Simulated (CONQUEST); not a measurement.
# SnS under changes of volume

One of the cells (24.863 Å³/atom); the others are scaled copies at fixed shape and fractional positions:

```
CELL_PARAMETERS angstrom
4.14800 0.00000 0.00000
0.00000 4.17700 0.00000
0.00000 0.00000 11.48000
ATOMIC_POSITIONS crystal
Sn 0.00000 0.75000 0.12000
Sn 0.50000 0.75000 0.62000
Sn 0.00000 0.25000 0.88000
Sn 0.50000 0.25000 0.38000
S 0.00000 0.75000 0.34900
S 0.50000 0.75000 0.84900
S 0.00000 0.25000 0.65100
S 0.50000 0.25000 0.15100
```

Measurements of this composition are mostly on another form, of space group No. 62.

| Property | Result |
| --- | --- |
| Program | CONQUEST 1.3 |
| Functional | PBE |
| Potentials or basis | PseudoDojo NC PBE, DZ, grid of 40 × 40 × 108 points |
| k mesh | 7 × 7 × 3 |
| Occupations | fermi-dirac, width 0.05 eV |
| Spin | no spin polarisation |

```csv
volume (Å³/atom),energy over the lowest point (meV/atom),pressure (GPa),gap on the mesh (eV),largest force (eV/Å)
23.371,46.30,6.7,0.53,0.858
23.869,28.06,5.0,0.61,0.685
24.366,15.25,3.4,0.69,0.520
24.863,6.54,2.3,0.76,0.371
25.360,?,?,?,?
25.858,0.00,-0.1,0.88,0.190
26.355,2.07,-1.2,0.94,0.100
```

**Question.** What does the run at 25.360 Å³/atom give?

**Answer.** Energy over the lowest point 1.35 meV/atom; pressure 1.1 GPa; gap on the mesh 0.82 eV; largest force 0.272 eV/Å.

Worked out: A Birch-Murnaghan fit of order 3 (a polynomial in V^(-2/3)) to the other rows has its minimum at 25.81 Å³/atom with B0 = V·E''(V) = 53 GPa and B' = 4.4 at fixed shape and positions, which overstates the stiffness. It gives 1.53 meV/atom at 25.360 Å³/atom, against the run's 1.35, and -dE/dV = 1.0 GPa, against 1.1. A parabola through the other rows of the gap, of slope 3.18 eV per unit of ln V there, gives 0.82 eV, against the run's 0.82.

Energies are extrapolated to zero smearing.

Caveats: the atomic basis is small; spin-orbit coupling is left out, which moves the levels of the heavy elements; an odd mesh through Γ misses points on the zone boundary, where band edges often lie; the cell was measured hot, at 905 K; the basis of atomic orbitals isn't converged, which shifts pressures, moduli and gaps.

Time and hardware: 7 timed runs behind this (PBE equation of state) needed 32 to 34 s of wall time each (median 32 s), on one thread of Intel Xeon Platinum 8488C (Sapphire Rapids). Launch command: `OMP_NUM_THREADS=1 Conquest`. The hosts were shared with other jobs, which can slow a run.
